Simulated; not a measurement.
# Ta2O5 (C2): notebook, part 2 of 2

## Step 4: Relaxation of cell and atoms, r2SCAN+U

input.yaml reads:

```yaml
crystal:
  lattice:
    - [4.418622, -3.326762, 0.0]
    - [4.418622, 3.326762, 0.0]
    - [-4.175894, 0.0, 4.459733]
  atoms:
    - { symbol: Ta, position: [0.794734, 0.768067, 0.880912] }
    - { symbol: Ta, position: [0.231933, 0.205266, 0.119088] }
    - { symbol: O, position: [0.016837, 0.502783, 0.031111] }
    - { symbol: O, position: [0.107214, 0.082077, 0.273689] }
    - { symbol: O, position: [0.917923, 0.892786, 0.726311] }
    - { symbol: O, position: [0.497217, 0.983163, 0.968889] }
    - { symbol: O, position: [0.54314, 0.45686, 0.5] }
hamiltonian:
  xc: r2scan
  pseudopotentials: { kind: paw }
  hubbard: { sites: [{ species: Ta, l: d, u_eff: 6.2 }] }
kpoints:
  mp_grid: { grid: [6, 6, 6] }
scf:
  occupations: { method: fermi_dirac, width: 0.05 }
output:
  forces: true
  stress: true
  eigenvalues: true
  write_density: true
  write_potential: true
  elf: true
  volumetric_format: npy
relax:
  f_tol: 0.01
  max_steps: 40
  cell: { stress_tol: 0.05 }
```

Potentials or basis: built-in PAW.

Launch:

```sh
dft run input.yaml --threads 4 --pin off --max-ram 11264MiB --backend cpu --events-out ev --progress --plain --runs-dir out
```

Output:

```text
Warning: RAYON_NUM_THREADS=4 ignored (pool sized by the plan → 4); use --threads N
Ta: projections on atomic orbitals take those of the free atom [Kr 4d10 4f14] 5s2 5p6 5d3 6s2, of charge +0.00 (hamiltonian.pseudopotentials.projection_atoms); the dataset's partial waves leave at most 6.0e-5 of an orbital's norm unspanned inside its sphere
O: projections on atomic orbitals take those of the free atom [He] 2s2 2p4, of charge +0.00 (hamiltonian.pseudopotentials.projection_atoms); the dataset's partial waves leave at most 1.9e-8 of an orbital's norm unspanned inside its sphere
Engine: dft, aarch64-unknown-linux-gnu
Pseudopotentials: kind: paw
Pseudopotential: Ta, paw, valence charge 13, recommended cutoff 500 eV (meta_gga), Ta.paw
Pseudopotential: O, paw, valence charge 6, recommended cutoff 500 eV (meta_gga), O.paw
Functional definition: r2SCAN
  parameter k0 = 0.174
  parameter k1 = 0.065
  parameter a1 = 4.9479
  exchange = r2scan_x(k0 = k0, k1 = k1, a1 = a1)
  correlation = r2scan_c
Crystal: 7 atoms, lattice volume = 131.114 Å³
Basis set: ecut = 500 eV, 3307 PW (Γ), exchange–correlation on 180×180×180 points (64 copies of the dense FFT grid, shifted against one another)
Bands: 35, of which v1, the nominal top of the filled ones, is band 28 counted from 1 (27 counted from 0)
Symmetry: 2 space group operations
Space group: C2 (ITA 5), of the structure as read, at distance tolerance 5.1e-5 Å
k-points: 68 of 216 (time reversal used)
Non-local potential: Ta, projectors of the file, l = 0: 3, l = 1: 2, l = 2: 2, l = 3: 1
Non-local potential: O, projectors of the file, l = 0: 2, l = 1: 2, l = 2: 1
PAW form: soft (Blöchl's): semilocal exchange-correlation on the pseudo side does not see the compensation charge
[... 112 lines left out ...]
  E_hubbard    = 11.663753  (on-site DFT+U / exact-exchange correction)
  E_vhub       = 7.467282  (the Hubbard potential's part of the band-sum identity)
  E_paw        = -17646.776410  (= ΣΔE_a)
  E_vpaw       = -426.708217  (= ΣTr[D̂ρ^β])
  E_aug_tail   = 0.005436  (compensation charges beyond the density's cutoff)
  E_vtau       = 57.389903  (kinetic-family band-sum trace: ∫τ·v_τ [+ j·A + Jᵃ·Aᵃ] dr)
  E_ewald      = -2841.299645
  E_core_change = -1.672265  (= ΣΔE_core)
  E_smearing   = -0.000000  (= −TS)
  E_closure    = -0.000000  (closes the sum)
  Σ components = -22726.991292   (vs F -22726.991292, Δ=0.00e0)
--- Forces (eV/Å), atoms counted from 1 ---
  atom   1  Ta    -0.00748037    -0.00036726    -0.00718395
  atom   2  Ta     0.00748037    -0.00036726     0.00718395
  atom   3  O     -0.00024126     0.00016416    -0.00040756
  atom   4  O     -0.00550854     0.00007268     0.00223480
  atom   5  O      0.00550854     0.00007268    -0.00223480
  atom   6  O      0.00024126     0.00016416     0.00040756
  atom   7  O     -0.00000000     0.00026596    -0.00000000
  max |Σ_I F_I| component: 5.12e-6 eV/Å
--- Stress (GPa, compression-positive) ---
        0.022337       0.000000      -0.030110
        0.000000       0.010756      -0.000000
       -0.030105      -0.000000      -0.002154
  P = ⅓ Tr σ = 0.0103 GPa (0.103 kbar)
--- Band table (eV; the first three rows and the last of 68) ---
  k-point 0: bands = ["-66.7259", "-66.7114", "-32.7629", "-32.6628", "-32.6038", "-32.5661", "-32.5423", "-32.3597", "-15.0760", "-14.0092", "-13.9268", "-13.5655", "-13.3690", "-1.8142", "-1.1198", "-0.9197", "-0.1929", "0.0933", "0.2304", "0.3751", "0.6427", "1.3070", "2.0017", "2.2564", "2.3054", "2.5483", "3.1410", "3.2900", "8.1597", "8.1744", "8.5971", "9.1786", "9.3407", "10.6620", "10.7070"]
  k-point 1: bands = ["-66.7256", "-66.7115", "-32.7591", "-32.6634", "-32.6073", "-32.5654", "-32.5327", "-32.3702", "-15.0329", "-14.0029", "-13.9264", "-13.5997", "-13.3866", "-1.8217", "-1.2137", "-0.9175", "-0.1117", "-0.0951", "0.3908", "0.4367", "0.8946", "1.2919", "2.0359", "2.2502", "2.2854", "2.4533", "2.9503", "3.0744", "8.1988", "8.3917", "8.9329", "9.2237", "9.2870", "10.5843", "10.6235"]
  k-point 2: bands = ["-66.7247", "-66.7118", "-32.7512", "-32.6645", "-32.6138", "-32.5639", "-32.5096", "-32.3961", "-14.9414", "-13.9835", "-13.9256", "-13.6694", "-13.4337", "-1.8350", "-1.3814", "-0.9189", "-0.1755", "0.1418", "0.3032", "0.7515", "1.2640", "1.3281", "1.9482", "2.1272", "2.2755", "2.2878", "2.6935", "2.7141", "8.2254", "8.7087", "9.2831", "9.3748", "9.6417", "10.3498", "10.4621"]
  k-point 67: bands = ["-66.7241", "-66.7107", "-32.7331", "-32.6839", "-32.6393", "-32.5459", "-32.4876", "-32.4148", "-14.7227", "-14.0007", "-13.9763", "-13.9337", "-13.3517", "-1.8881", "-1.3747", "-0.9015", "-0.2944", "-0.0522", "0.5713", "0.8112", "1.1923", "1.2070", "1.6416", "1.7048", "2.2859", "2.7672", "2.9613", "3.1453", "7.8275", "8.6583", "9.3282", "9.5510", "9.9843", "10.9900", "11.3771"]
Occupation matrices written to <dir>
--- Relaxed structure (6 steps of the walk, 6 accepted, 1 SCFs on fresh bases) ---
  F+E_penalty+E_count = -22726.99129200 eV   max|allowed force component| = 7.480e-3 eV/Å   (the final SCF, on the basis selected at the relaxed cell)
  cell:  # Å, volume = 127.1928 Å³
    - [4.320198820802723, -3.378632597129637, 0.12472675796047714]
    - [4.320198820802723, 3.378632597129637, 0.12472675796047714]
    - [-3.9569902779956774, -9.48671817093713e-33, 4.242763219145442]
  atoms:
    - { symbol: Ta, position: [0.7957884263281715, 0.7646631280625601, 0.8811078685708142] }
    - { symbol: Ta, position: [0.2353368719374399, 0.20421157367182846, 0.11889213142918578] }
    - { symbol: O, position: [0.01565076412055707, 0.48451073786357196, 0.00010258256663893232] }
    - { symbol: O, position: [0.1061095193467466, 0.07505387840461053, 0.2779272475152712] }
    - { symbol: O, position: [0.9249461215953894, 0.8938904806532533, 0.7220727524847289] }
    - { symbol: O, position: [0.5154892621364279, 0.9843492358794428, 0.9998974174333608] }
    - { symbol: O, position: [0.5156770345352673, 0.4843229654647325, 0.5] }
```

v_z.tsv:

```text
# z_ang	v_es[eV]	v_tot[eV]
# format = dft-planar-average/11
# xc	r2scan
# density_cutoff_ev	2000
# datasets	Ta=:simpson_from_first_knot:soft:shift=0	O=:simpson_from_first_knot:soft:shift=0
# lattice	4.320198821	-3.378632597	0.124726758
# lattice	4.320198821	3.378632597	0.124726758
# lattice	-3.956990278	-0.000000000	4.242763219
# sites	7
# site	73	3.254925695	-0.105160947	3.932962120
# site	73	1.428481668	-0.105160947	0.559254615
# site	8	2.160391213	1.584105591	0.062818756
# site	8	-0.317093519	-0.104925601	1.201775427
# site	8	5.000500883	-0.104925601	3.290441308
# site	8	2.523016151	1.584105591	4.429397979
# site	8	2.341703682	-0.105933880	2.246108368
0.000000	-3.924646e0	-1.556614e1
0.128925	-3.788773e0	-1.538305e1
0.257850	-3.385241e0	-1.484665e1
0.386775	-2.740420e0	-1.398566e1
0.515700	-1.888817e0	-1.285179e1
0.644625	-8.827636e-1	-1.154955e1
[... 37 lines left out ...]
5.543772	-3.385241e0	-1.484665e1
5.672697	-3.788773e0	-1.538305e1
```

It took 2.1 min on 4 threads of Arm Neoverse V1, shared host; peak memory 1.2 GiB.

Results:

| Property | Result |
| --- | --- |
| Free energy | -22726.9913 eV |
| Relaxed volume | 18.17 Å³/atom |
| Relaxed cell | a = 5.486 Å, b = 5.486 Å, c = 5.802 Å, α = 121.37°, β = 121.37°, γ = 76.03° |
| Space group after relaxing (to 0.05 Å) | C2/m (No. 12) |
| Energy gained by relaxing | 7.1 meV/atom |
| Ionic steps | 7 |
| Pressure after relaxing | 0.0 GPa |
| Largest force after relaxing | 0.010 eV/Å |
| Band gap on the k mesh | 4.54 eV, indirect (least direct gap 4.68 eV) |

Forces in eV/Å, atoms in the order of the input:
```
Ta  -0.007  0.000 -0.007
Ta   0.007  0.000  0.007
O    0.000  0.000  0.000
O   -0.006  0.000  0.002
O    0.006  0.000 -0.002
O    0.000  0.000  0.000
O    0.000  0.000  0.000
```

Step by step:
| step | energy change (eV) | largest force (eV/Å) | volume (Å³) |
| --- | --- | --- | --- |
| 1 | 0.0000 | 0.5344 | 131.11 |
| 2 | -0.0028 | 0.5649 | 130.84 |
| 3 | -0.0267 | 0.0967 | 129.88 |
| 4 | -0.0502 | 0.0753 | 127.97 |
| 5 | -0.0516 | 0.0420 | 127.21 |
| 6 | -0.0517 | 0.0105 | 127.19 |
| 7 | -0.0499 | 0.0104 | 127.19 |

Final structure:
```xyz
7
Lattice="4.3202 -3.3786 0.1247 4.3202 3.3786 0.1247 -3.9570 0.0000 4.2428" Properties=species:S:1:pos:R:3 pbc="T T T"
Ta    3.2549   -0.1052    3.9330
Ta    1.4285   -0.1052    0.5593
O     2.1604    1.5841    0.0628
O    -0.3171   -0.1049    1.2018
O     5.0005   -0.1049    3.2904
O     2.5230    1.5841    4.4294
O     2.3417   -0.1059    2.2461
```

Eigenvalues of the final occupation matrices:
```csv
site,spin,trace,eigenvalues
site 1,1,1.28,0.20 0.20 0.28 0.28 0.32
site 2,1,1.28,0.20 0.20 0.28 0.28 0.32
```

Caveat: the plane-wave basis is chosen anew once the cell has moved, so the energies of steps on either side of that aren't comparable; spin-orbit coupling is left out, which moves the levels of the heavy elements; the PAW data sets come from PBE, with cores solved anew for the run's functional, which leaves a small shift of forces and pressure.

## Step 5: Summary

| task | level | U | cell | k mesh | cutoff (eV) | hubbard projectors | double counting | mesh quality | gap on the mesh (eV) | pressure (GPa) | relaxed volume (Å³/atom) | largest force (eV/Å) |
| --- | --- | --- | --- | --- | --- | --- | --- | --- | --- | --- | --- | --- |
| relaxation of cell and atoms | LDA+U | Ta d U = 8 eV | relaxed | 6 × 6 × 6 | 420 | ortho-atomic (the default) | fll (the default) | not flagged | 4.12 | 0.0 | 17.69 | - |
| single point | PBE | - | as given | 3 × 3 × 3 | 420 | - | - | coarse | 3.50 | -1.1 | - | 0.20 |
| relaxation of cell and atoms | r2SCAN+U | Ta d U = 6.2 eV | relaxed | 6 × 6 × 6 | 500 | ortho-atomic (the default) | fll (the default) | not flagged | 4.54 | 0.0 | 18.17 | 0.01 |

Alike in all rows: potentials or basis built-in PAW; no spin polarisation; smearing fermi-dirac 0.05 eV.

Caveats: some runs use coarse meshes; spin-orbit coupling is left out, which moves the levels of the heavy elements; the plane-wave basis is chosen anew once the cell has moved, so the energies of steps on either side of that aren't comparable (some runs); the PAW data sets come from PBE, with cores solved anew for the run's functional, which leaves a small shift of forces and pressure (some runs); odd divisions of the mesh miss points on the zone boundary, where band edges often lie, so the gap on the mesh can be too wide (some runs).

Total energies depend on the potentials used, so only differences within one code and one set of settings carry meaning.
